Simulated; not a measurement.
A plane-wave DFT run (scalar-relativistic PAW potentials unless the input names others): input and command.

```yaml
crystal:
  lattice:
    - [5.764, 0.0, 0.0]
    - [-2.882, 4.9917704274, 0.0]
    - [0.0, 0.0, 4.664]
  atoms:
    - { symbol: Ti, position: [0.8301238342, 0.1698761658, 0.25] }
    - { symbol: Ti, position: [0.6602476684, 0.8301238342, 0.75] }
    - { symbol: Ti, position: [0.8301238342, 0.6602476684, 0.25] }
    - { symbol: Ti, position: [0.1698761658, 0.8301238342, 0.75] }
    - { symbol: Ti, position: [0.3397523316, 0.1698761658, 0.25] }
    - { symbol: Ti, position: [0.1698761658, 0.3397523316, 0.75] }
    - { symbol: Al, position: [0.3333333333, 0.6666666667, 0.25] }
    - { symbol: Al, position: [0.6666666667, 0.3333333333, 0.75] }
basis:
  ecutwfc: 420
kpoints:
  mp_grid: { grid: [6, 6, 8] }
hamiltonian:
  xc: pbe
  hubbard: { sites: [{ species: Ti, l: d, u_eff: -5.0 }] }
scf:
  occupations: { method: gaussian, width: 0.1 }
  max_iter: 75
output:
  forces: true
  eigenvalues: true
  stress: true
```

```bash
dft run input.yaml --threads 2 --pin off --max-ram 5120MiB --backend cpu --events-out ev --progress --plain --runs-dir out
```

Abridged log:
```
Ti: projections on atomic orbitals take those of the free atom [Ne] 3s2 3p6 3d2 4s2, of charge +0.00 (hamiltonian.pseudopotentials.projection_atoms); the dataset's partial waves leave at most 4.1e-7 of an orbital's norm unspanned inside its sphere
Al: projections on atomic orbitals take those of the free atom [Ne] 3s2 3p1, of charge +0.00 (hamiltonian.pseudopotentials.projection_atoms); the dataset's partial waves leave at most 3.3e-8 of an orbital's norm unspanned inside its sphere
Pseudopotentials: kind: paw
Pseudopotential: Ti, paw, valence charge 12, recommended cutoff 420 eV (normal)
Pseudopotential: Al, paw, valence charge 3, recommended cutoff 420 eV (normal)
Functional definition: PBE
Crystal: 8 atoms, lattice volume = 134.195 Å³
Basis set: ecut = 420 eV, 2667 PW (Γ), exchange–correlation on 80×80×64 points (8 copies of the dense FFT grid, shifted against one another)
Bands: 47, of which v1, the nominal top of the filled ones, is band 39 counted from 1 (38 counted from 0)
Symmetry: 24 space group operations
Space group: P63/mmc (ITA 194), of the structure as read, at distance tolerance 5.1e-5 Å
k-points: 35 of 288
Initial density: superposition of atomic densities (chi_scale 0.1, normalization cell, long waves of neutral atoms under a Hubbard term (reshape's long-wave potential 0.00 eV rms, cloud 2.81 Å wide))
Initial wavefunctions: pseudopotential atomic-orbital guess
Functional: x = pbe(κ = 0.804, μ = 0.21951497), c = pbe(β = 0.06672455)
SCF iter   1: F=—  HF=-16109.704863 eV  |F-HF|=—  |Δ(HF+E_count)|=         —  Δρ=2.80e-2  dr2=1.57e0  ethr=1.99e-3  ⟨swp⟩=1.0  Hψ=8423  notcnv=0
SCF iter   2: F=—  HF=-16107.662399 eV  |F-HF|=—  |Δ(HF+E_count)|=    2.04e0  Δρ=1.81e-2  dr2=5.95e-1  ethr=1.99e-3  ⟨swp⟩=2.2  Hψ=2332  notcnv=0
SCF iter   3: F=—  HF=-16107.036204 eV  |F-HF|=—  |Δ(HF+E_count)|=   6.26e-1  Δρ=6.82e-3  dr2=7.38e-2  ethr=7.63e-4  ⟨swp⟩=2.5  Hψ=2952  notcnv=0  defer=58
SCF iter   4: F=—  HF=-16107.011061 eV  |F-HF|=—  |Δ(HF+E_count)|=   2.51e-2  Δρ=2.98e-3  dr2=1.27e-2  ethr=9.46e-5  ⟨swp⟩=2.0  Hψ=2324  notcnv=0  defer=58
SCF iter   5: F=—  HF=-16107.005517 eV  |F-HF|=—  |Δ(HF+E_count)|=   5.54e-3  Δρ=1.20e-3  dr2=1.45e-3  ethr=1.62e-5  ⟨swp⟩=2.0  Hψ=2113  notcnv=0  defer=58
SCF iter   6: F=—  HF=-16107.004252 eV  |F-HF|=—  |Δ(HF+E_count)|=   1.27e-3  Δρ=2.91e-4  dr2=1.84e-4  ethr=1.86e-6  ⟨swp⟩=2.0  Hψ=2121  notcnv=0  defer=58
SCF iter   7: F=—  HF=-16107.004189 eV  |F-HF|=—  |Δ(HF+E_count)|=   6.28e-5  Δρ=1.02e-4  dr2=7.77e-6  ethr=2.36e-7  ⟨swp⟩=2.0  Hψ=2119  notcnv=0  defer=58
SCF iter   8: F=—  HF=-16107.004186 eV  |F-HF|=—  |Δ(HF+E_count)|=   2.63e-6  Δρ=3.18e-5  dr2=8.88e-7  ethr=9.96e-9  ⟨swp⟩=2.0  Hψ=2795  notcnv=0  defer=58
SCF iter   9: F=-16107.004186 eV  HF=-16107.004186 eV  |F-HF|=6.09e-8  |Δ(HF+E_count)|=   1.93e-8  Δρ=9.32e-6  dr2=7.79e-8  ethr=1.28e-10  ⟨swp⟩=10.2  Hψ=6775  notcnv=0
SCF 1 converged in 9 iterations: F = -16107.004186 eV  dr2 = 7.79e-8
SCF converged after 9 iterations
Free energy (F): -16107.004186 eV
Harris-Foulkes:  -16107.004186 eV  (|F-HF|=6.09e-8)
Internal energy: -16106.979538 eV  (E = F + TS)
E sigma→0 (E₀):  -16106.991862 eV
Entropy (-TS):   -0.024648 eV (-3.081 meV/atom)
Fermi energy:    11.554141 eV
--- Forces (eV/Å), atoms counted from 1 ---
  atom   1  Ti    -0.03709166     0.02141488     0.00000000
  atom   2  Ti    -0.03709166    -0.02141488     0.00000000
  atom   3  Ti     0.00000000    -0.04282976     0.00000000
  atom   4  Ti     0.03709166    -0.02141488     0.00000000
  atom   5  Ti     0.03709166     0.02141488     0.00000000
  atom   6  Ti     0.00000000     0.04282976     0.00000000
  atom   7  Al     0.00000000     0.00000000     0.00000000
  atom   8  Al     0.00000000     0.00000000     0.00000000
--- Stress (GPa, compression-positive) ---
       -5.462276       0.000000       0.000000
        0.000000      -5.462276       0.000000
        0.000000       0.000000      -5.389990
  P = ⅓ Tr σ = -5.4382 GPa (-54.382 kbar)
Occupation matrices written to <dir>
```

Question: Find the fault.

Answer: The fault is an enormous or negative U (hamiltonian.hubbard: not typed → {"sites": [{"species": "Ti", "l": "d", "u_eff": -5.0}]}, the first being the value of the sound run). Setting it back cures it. The run converged all the same, with an energy at zero smearing 4.0 eV/atom below the reference's (the Hamiltonian itself differs), pressure -5.44 GPa, largest force 0.043 eV/Å, no gap on the mesh, so convergence alone doesn't show that an input is right. A reference run on usual settings, whose relaxation ended at this geometry, converged, and the end of its own relaxation has pressure -0.56 GPa, largest force 0.009 eV/Å, no gap on the mesh (its cell was held, or driven to that pressure on purpose).

Time: 11 s on 2 threads of Arm Neoverse V2, with other jobs on the host, peak memory 0.65 GiB.